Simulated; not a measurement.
# TaF3 (Pm-3m): notebook, part 2 of 2

### 4 Band structure, revPBE

The input, input.yaml:

```yaml
crystal:
  lattice:
    - [3.9012, 0.0, 0.0]
    - [0.0, 3.9012, 0.0]
    - [0.0, 0.0, 3.9012]
  atoms:
    - { symbol: Ta, position: [0.0, 0.0, 0.0] }
    - { symbol: F, position: [0.0, 0.0, 0.5] }
    - { symbol: F, position: [0.0, 0.5, 0.0] }
    - { symbol: F, position: [0.5, 0.0, 0.0] }
hamiltonian:
  xc: revpbe
  pseudopotentials: { kind: paw }
kpoints:
  mp_grid: { grid: [7, 7, 7] }
  band_path:
    path:
      - [[0.0, 0.0, 0.0], [0.0, 0.5, 0.0], [0.5, 0.5, 0.0], [0.0, 0.0, 0.0], [0.5, 0.5, 0.5], [0.0, 0.5, 0.0]]
      - [[0.5, 0.5, 0.0], [0.5, 0.5, 0.5]]
    npoints: 14
scf:
  occupations: { method: fermi_dirac, width: 0.05 }
  n_extra_bands: 10
output:
  forces: true
  stress: true
  eigenvalues: true
  fatbands: true
  write_density: true
  write_potential: true
  elf: true
  volumetric_format: npy
```

Potentials or basis: built-in PAW.

On the command line:

```console
$ dft run input.yaml --threads 2 --pin off --max-ram 5632MiB --backend cpu --events-out ev --progress --plain --runs-dir out
```

Output:

```text
Warning: RAYON_NUM_THREADS=2 ignored (pool sized by the plan → 2); use --threads N
scf.n_extra_bands = 10 over 17 filled bands (N_el = 34.0): the run solves 27 bands
Engine: dft, x86_64-unknown-linux-gnu
Pseudopotentials: kind: paw
Pseudopotential: Ta, paw, valence charge 13, recommended cutoff 420 eV (normal), Ta.paw
Pseudopotential: F, paw, valence charge 7, recommended cutoff 420 eV (normal), F.paw
Functional definition: revPBE
  parameter kappa = 1.245
  parameter beta = 0.06672455060314922
  exchange = pbe_x(kappa = kappa, mu = beta*pi^2/3)
  correlation = pbe_c(beta = beta)
Crystal: 4 atoms, lattice volume = 59.374 Å³
Basis set: ecut = 420 eV, 1189 PW (Γ), exchange–correlation on 54×54×54 points (8 copies of the dense FFT grid, shifted against one another)
Bands: 27, of which v1, the nominal top of the filled ones, is band 17 counted from 1 (16 counted from 0)
Symmetry: 48 space group operations
Space group: Pm-3m (ITA 221), of the structure as read, at distance tolerance 3.9e-5 Å
k-points: 20 of 343
Non-local potential: Ta, projectors of the file, l = 0: 3, l = 1: 2, l = 2: 2, l = 3: 1
Non-local potential: F, projectors of the file, l = 0: 2, l = 1: 2, l = 2: 1
PAW form: soft (Blöchl's): semilocal exchange-correlation on the pseudo side does not see the compensation charge
PAW frozen core: Ta, regenerated for the run's functional, and the local potential with it (the file was generated under x = pbe(κ = 0.804, μ = 0.2195149727645171), c = pbe(β = 0.06672455060314922))
[... 25 lines left out ...]
  E_band       = -365.302116
  E_kinetic    = 1000.875383
  E_local      = -3355.785525  (includes V_loc(G=0)·N_el)
  E_nonlocal   = 234.919326
  E_hartree    = 1289.724230
  E_xc         = -459.957911
  E_vxc        = -512.185101  (∫ρ·V_xc dr)
  E_paw        = -9013.305744  (= ΣΔE_a)
  E_vpaw       = -312.583981  (= ΣTr[D̂ρ^β])
  E_aug_tail   = 0.006030  (compensation charges beyond the density's cutoff)
  E_ewald      = -2067.423180
  E_core_change = -0.069251  (= ΣΔE_core)
  E_smearing   = -0.033423  (= −TS)
  E_closure    = 0.000000  (closes the sum)
  Σ components = -12371.050066   (vs F -12371.050066, Δ=0.00e0)
--- Forces (eV/Å), atoms counted from 1 ---
  atom   1  Ta    -0.00000000     0.00000000    -0.00000000
  atom   2  F      0.00000000     0.00000000    -0.00000000
  atom   3  F      0.00000000    -0.00000000    -0.00000000
  atom   4  F     -0.00000000    -0.00000000     0.00000000
  max |Σ_I F_I| component: 1.92e-29 eV/Å
--- Stress (GPa, compression-positive) ---
       28.556640       0.000000       0.000000
        0.000000      28.556640       0.000000
        0.000000       0.000000      28.556640
  P = ⅓ Tr σ = 28.5566 GPa (285.566 kbar)
--- Band table (eV; the first three rows and the last of 20) ---
  k-point 0: bands = ["-59.6759", "-26.5563", "-26.5563", "-26.5563", "-18.7806", "-18.4877", "-18.4877", "0.2337", "0.2337", "0.2337", "1.1267", "1.1267", "1.1267", "1.1891", "1.1891", "1.1891", "9.2338", "9.2338", "9.2338", "10.1692", "13.1105", "13.1105", "19.3268", "19.3268", "19.6259", "20.0071", "20.0071"]
  k-point 1: bands = ["-59.6756", "-26.6350", "-26.5551", "-26.5551", "-18.7243", "-18.4865", "-18.3146", "-0.1362", "0.2410", "0.2410", "0.8844", "1.0140", "1.0140", "1.1024", "1.1737", "1.1737", "9.2497", "9.5309", "9.5309", "10.4751", "13.1341", "13.6486", "17.8238", "19.5002", "19.6835", "20.1051", "20.1051"]
  k-point 2: bands = ["-59.6749", "-26.8019", "-26.5525", "-26.5525", "-18.6872", "-18.4838", "-17.8249", "-1.2278", "0.2656", "0.2656", "0.6055", "0.7397", "0.7397", "1.0467", "1.1738", "1.1738", "9.2859", "10.2009", "10.2009", "11.2527", "13.1850", "14.3262", "16.6536", "19.9281", "20.2316", "20.4563", "20.4563"]
  k-point 19: bands = ["-59.6716", "-26.9143", "-26.9139", "-26.9139", "-17.3970", "-17.3809", "-17.3809", "-2.1078", "-2.1078", "-2.0556", "-0.8847", "-0.8658", "-0.8658", "1.7272", "1.7272", "1.7444", "12.0505", "12.0892", "12.0892", "14.5541", "16.9561", "17.4914", "17.4914", "18.0500", "18.0500", "19.6348", "19.6348"]
```

bands.tsv:

```text
# k_distance	band_0	band_1	band_2	band_3	band_4	band_5	band_6	band_7	band_8	band_9	band_10	band_11	band_12	band_13	band_14	band_15	band_16	band_17	band_18	band_19	band_20	band_21	band_22	band_23	band_24	band_25	band_26
# fermi_ev = 10.466049
[... 99 lines left out ...]
6.030848	-70.137389	-37.397076	-37.397076	-37.392563	-27.803065	-27.786585	-27.786585	-12.701046	-12.685257	-12.637229	-11.411966	-11.401850	-11.401850	-8.693188	-8.693188	-8.687336	1.747730	1.747730	1.761236	3.969501	7.405920	7.501569	7.561521	7.561521	7.773459	8.535917	8.725546
6.088368	-70.137348	-37.396981	-37.396981	-37.396981	-27.786497	-27.786497	-27.786497	-12.700830	-12.700830	-12.654061	-11.411164	-11.411164	-11.411164	-8.687096	-8.687096	-8.687096	1.765841	1.765841	1.765841	3.953843	7.502534	7.502534	7.729793	7.729793	7.729793	8.532194	8.532194
```

fatbands.tsv:

```text
# ik	k_distance	band	e_minus_ef	ta0_l0_5S	ta0_l0_6S	ta0_l1_5P	ta0_l2_5D	f1_l0_2S	f1_l1_2P	f2_l0_2S	f2_l1_2P	f3_l0_2S	f3_l1_2P
# fermi_ev = 10.466049
# lock_threshold_ev = 1e-12
# [0, 0, 0] at k_distance = 0.000000
# [0, 0.5, 0] at k_distance = 0.805289
# [0.5, 0.5, 0] at k_distance = 1.610578
# [0, 0, 0] at k_distance = 2.749428
# [0.5, 0.5, 0.5] at k_distance = 4.144229
# [0, 0.5, 0] at k_distance = 5.283079
# [0.5, 0.5, 0] at k_distance = 5.283079
# [0.5, 0.5, 0.5] at k_distance = 6.088368
# jumps = 71
# n_points = 86
0	0.000000	0	-70.141922	0.994050	0.003559	0.000000	0.000000	0.000786	0.000000	0.000786	0.000000	0.000786	0.000000
0	0.000000	1	-37.022353	0.000000	0.000000	0.953076	0.000000	0.000000	0.015279	0.000000	0.029322	0.000000	0.002232
0	0.000000	2	-37.022353	0.000000	0.000000	0.953076	0.000000	0.000000	0.027092	0.000000	0.012937	0.000000	0.006804
0	0.000000	3	-37.022353	0.000000	0.000000	0.953076	0.000000	0.000000	0.004462	0.000000	0.004574	0.000000	0.037797
0	0.000000	4	-29.246661	0.004855	0.183581	0.000000	0.000000	0.269974	0.000000	0.269974	0.000000	0.269974	0.000000
0	0.000000	5	-28.953726	0.000000	0.000000	0.000000	0.151394	0.433234	0.000000	0.414392	0.000000	0.000209	0.000000
[... 1732 lines left out ...]
64	4.795001	10	-10.943898	0.000000	0.000000	0.001389	0.168874	0.000000	0.201550	0.001227	0.423256	0.000000	0.201550
64	4.795001	11	-10.805083	0.000000	0.000000	0.000000	0.166046	0.000000	0.167960	0.000000	0.496832	0.000000	0.167960
64	4.795001	12	-10.321079	0.000454	0.004589	0.000025	0.104401	0.001472	0.442908	0.000000
```

Run time: 3.2 s. Hardware: 2 threads of Intel Xeon at 2.70GHz, shared host; peak memory 0.38 GiB.

What came out:

```yaml
Free_energy: -12371.0501 eV
Pressure: 28.6 GPa
Band_gap_on_the_k_mesh: none (metal or under the smearing width)
```

Levels at the corners of the path, in eV from the Fermi level:
```
point  band 14  band 15  band 16  band 17  band 18  band 19  band 20  band 21
    Γ    -9.28    -9.28    -9.28    -1.23    -1.23    -1.23    -0.30     2.64
    X    -9.47    -9.29    -9.29    -1.15     0.36     0.36     2.35     2.63
    M    -9.71    -9.71    -8.69     0.47     0.47     1.51     3.34     5.16
    Γ    -9.28    -9.28    -9.28    -1.23    -1.23    -1.23    -0.30     2.64
    R    -8.69    -8.69    -8.69     1.77     1.77     1.77     3.95     7.50
    X    -9.47    -9.29    -9.29    -1.15     0.36     0.36     2.35     2.63
    M    -9.71    -9.71    -8.69     0.47     0.47     1.51     3.34     5.16
    R    -8.69    -8.69    -8.69     1.77     1.77     1.77     3.95     7.50
```

Caveat: the pressure on the cell as given is tens of GPa; the pressure holds a Pulay correction of +0.5 GPa for the finite cutoff; spin-orbit coupling is left out, which moves the levels of the heavy elements; the PAW data sets come from PBE, with cores solved anew for the run's functional, which leaves a small shift of forces and pressure.

### 5 Band structure, BLYP

input.yaml: that of step 4 with these lines changed.

```diff
@@ -11,3 +11,3 @@
 hamiltonian:
-  xc: revpbe
+  xc: blyp
   pseudopotentials: { kind: paw }
@@ -27,6 +27,2 @@
   eigenvalues: true
-  fatbands: true
-  write_density: true
-  write_potential: true
-  elf: true
-  volumetric_format: npy
+  fatbands: false
```

On the command line:

```console
$ dft run input.yaml --threads 2 --pin off --max-ram 5632MiB --backend cpu --events-out ev --progress --plain --runs-dir out
```

It took 2.5 s on 2 threads of Intel Xeon at 2.70GHz, shared host; peak memory 0.36 GiB.

It converged, with:

- Free energy: -12389.6016 eV
- Pressure: 29.7 GPa
- Band gap on the k mesh: none (metal or under the smearing width)

Levels at the corners of the path, in eV from the Fermi level:
```csv
point,band 13,band 14,band 15,band 16,band 17,band 18,band 19,band 20,band 21,band 22
Γ,-9.33,-9.28,-9.28,-9.28,-1.21,-1.21,-1.21,-0.54,2.68,2.68
X,-10.01,-9.47,-9.29,-9.29,-1.12,0.36,0.36,2.23,2.33,2.81
M,-9.78,-9.71,-9.71,-8.68,0.47,0.47,1.46,3.38,4.87,4.98
Γ,-9.33,-9.28,-9.28,-9.28,-1.21,-1.21,-1.21,-0.54,2.68,2.68
R,-11.41,-8.67,-8.67,-8.67,1.75,1.75,1.75,3.66,7.45,7.45
X,-10.01,-9.47,-9.29,-9.29,-1.12,0.36,0.36,2.23,2.33,2.81
M,-9.78,-9.71,-9.71,-8.68,0.47,0.47,1.46,3.38,4.87,4.98
R,-11.41,-8.67,-8.67,-8.67,1.75,1.75,1.75,3.66,7.45,7.45
```

Caveat: the pressure on the cell as given is tens of GPa; the pressure holds a Pulay correction of +0.7 GPa for the finite cutoff; spin-orbit coupling is left out, which moves the levels of the heavy elements; the PAW data sets come from PBE, with cores solved anew for the run's functional, which leaves a small shift of forces and pressure.

### 6 Overview

| task | level | potentials or basis | k mesh | cutoff (eV) | atoms under strain | points for each segment of the path | gap on the mesh (eV) | pressure (GPa) |
| --- | --- | --- | --- | --- | --- | --- | --- | --- |
| elastic constants | r2SCAN | built-in PAW | 6 × 6 × 6 | 500 | relaxed | - | none | 22.1 |
| band structure | PBE | PseudoDojo standard (PBE files) | 7 × 7 × 7 | 1143 | - | 14 | none | 24.7 |
| band structure | revPBE | built-in PAW | 7 × 7 × 7 | 420 | - | 14 | none | 28.6 |
| band structure | BLYP | built-in PAW | 7 × 7 × 7 | 420 | - | 14 | none | 29.7 |

Alike in all rows: no spin polarisation; cell as given; smearing fermi-dirac 0.05 eV.

Caveats: the PAW data sets come from PBE, with cores solved anew for the run's functional, which leaves a small shift of forces and pressure (some runs); spin-orbit coupling is left out, which moves the levels of the heavy elements (some runs); so large a pressure means that the cell lies far from this level's equilibrium, or that cutoff or potentials fall short (some runs); the pressure on the cell as given is tens of GPa (some runs); the cell is more than 3 GPa from zero pressure, which shifts response properties (some runs); the elastic tensor has a negative eigenvalue, so either the cell is unstable as it stands or the mesh is too thin (some runs).

Absolute energies hang on the potentials; compare differences alone.
